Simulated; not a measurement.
**ScCu: levels with and without spin–orbit coupling**

```xyz
2
Lattice="3.2560 0.0000 0.0000 0.0000 3.2560 0.0000 0.0000 0.0000 3.2560" Properties=species:S:1:pos:R:3 pbc="T T T"
Sc    1.6280    1.6280    1.6280
Cu    0.0000    0.0000    0.0000
```

Atoms are numbered in the order listed.

The conventional cell has a = 3.256 Å, b = 3.256 Å, c = 3.256 Å, α = 90.00°, β = 90.00°, γ = 90.00°. Sc (atom 1) has 8 Cu at 2.82 Å as nearest neighbours. Cu (atom 2) has 8 Sc at 2.82 Å as nearest neighbours.

The cell is COD entry 1523972, as deposited and not checked against the literature; nothing was relaxed.

All numbers are computed: DFT, PBE, all-electron LAPW, scalar-relativistic; DFT, PBE, all-electron LAPW, Dirac equation with spin-orbit coupling.

The runs use a Γ-centred 11×11×11 k mesh, Fermi–Dirac smearing of 0.05 eV, basis error target 0.5 meV/atom, no spin polarisation.

Levels between -4 and 1 eV, each run counted from its own valence-band top where it has a gap, else its Fermi level. Scalar levels are listed once for both spins; with the coupling every spinor state is counted. Levels near the edges of the range can cross them.

(1) At Γ (0.000, 0.000, 0.000) the scalar-relativistic levels are -3.81 (×2), -2.95 (×3), 0.54 (×2). What are they with spin–orbit coupling?

(2) At M (0.500, 0.500, 0.000) the scalar-relativistic levels are -3.89, -3.28 (×2), -2.62, -1.78, 0.13 (×2), 0.90. What are they with spin–orbit coupling?

(3) At X (0.000, 0.500, 0.000) the scalar-relativistic levels are -3.40, -3.28, -3.06 (×2), -2.85, -2.07, 0.30. What are they with spin–orbit coupling?

Results:

(1) -3.83 (×4), -3.00 (×4), -2.84 (×2), 0.54 (×4).

(2) -3.91 (×2), -3.33 (×2), -3.23 (×2), -2.60 (×2), -1.78 (×2), 0.12 (×2), 0.14 (×2), 0.91 (×2).

(3) -3.44 (×2), -3.28 (×2), -3.13 (×2), -3.02 (×2), -2.81 (×2), -2.06 (×2), 0.30 (×2).

Cost: of two timed runs behind this (inputs of 2 atoms), the shorter needed 19 s of wall time and the longer 2.3 min, on one thread of Arm Neoverse V2 (where recorded). Launch command of the longer: `dft run input.yaml --threads 1 --pin off --max-ram 2048MiB --backend cpu --events-out ev --progress --plain --runs-dir out`. Some hosts were shared with other jobs. The program was a development build.
